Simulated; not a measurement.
## Deforming LuPd$_{3}$

```
CELL_PARAMETERS angstrom
4.02900 0.00000 0.00000
0.00000 4.02900 0.00000
0.00000 0.00000 4.02900
ATOMIC_POSITIONS crystal
Lu 0.00000 0.00000 0.00000
Pd 0.00000 0.50000 0.50000
Pd 0.50000 0.00000 0.50000
Pd 0.50000 0.50000 0.00000
```

Atom numbers follow the list: Lu1, Pd2, Pd3, Pd4.

The cell comes from COD entry 1523562, which wasn't checked; take it as a given geometry.

Spin polarisation is left out, and whether a magnetic state lies lower isn't shown here.

Spin–orbit coupling is left out, though it moves levels of the heavy atoms by tenths of an eV or more.

These are results of DFT, LDA, all-electron PAW with datasets made for the crystal, scalar-relativistic, not measurements.

Settings: a Γ-centred 10×10×10 k mesh, Fermi–Dirac smearing of 0.05 eV, cutoff 340 eV (chosen by the program for this cell), no spin polarisation.

The unchanged cell is at -6.44 GPa.

In a metal, stresses and small energies carry noise from the k mesh.

x, y and z are the Cartesian axes of the cell as listed; fractional coordinates follow a strain, and an engineering shear is twice the off-diagonal strain component.

**Question.** With this change (equal xy, yz and zx engineering shear strains of -2 %), what becomes of the energy and stress?

**Answer.** Energy change +5 meV/atom; stress change (xx, yy, zz, yz, xz, xy) 0.20, 0.20, 0.20, 1.59, 1.59, 1.59 GPa, compression positive.

With equal xy, yz and zx engineering shear strains of -1 %: energy change +1 meV/atom; stress change (xx, yy, zz, yz, xz, xy) 0.05, 0.05, 0.05, 0.80, 0.80, 0.80 GPa, compression positive.

With equal xy, yz and zx engineering shear strains of +1 %: energy change +1 meV/atom; stress change (xx, yy, zz, yz, xz, xy) 0.05, 0.05, 0.05, -0.82, -0.82, -0.82 GPa, compression positive.

With equal xy, yz and zx engineering shear strains of +2 %: energy change +5 meV/atom; stress change (xx, yy, zz, yz, xz, xy) 0.20, 0.20, 0.20, -1.65, -1.65, -1.65 GPa, compression positive.

Time and hardware: 5 timed runs behind this (inputs of 4 atoms) took 67 to 86 s of wall time each (median 70 s), on one thread of Arm Neoverse V1 or Intel Xeon Platinum 8488C (Sapphire Rapids). Launch command: `dft run input.yaml --threads 1 --pin off --max-ram 4096MiB --backend cpu --events-out ev --progress --plain --runs-dir out`. The hosts were shared, and the program was a development build.
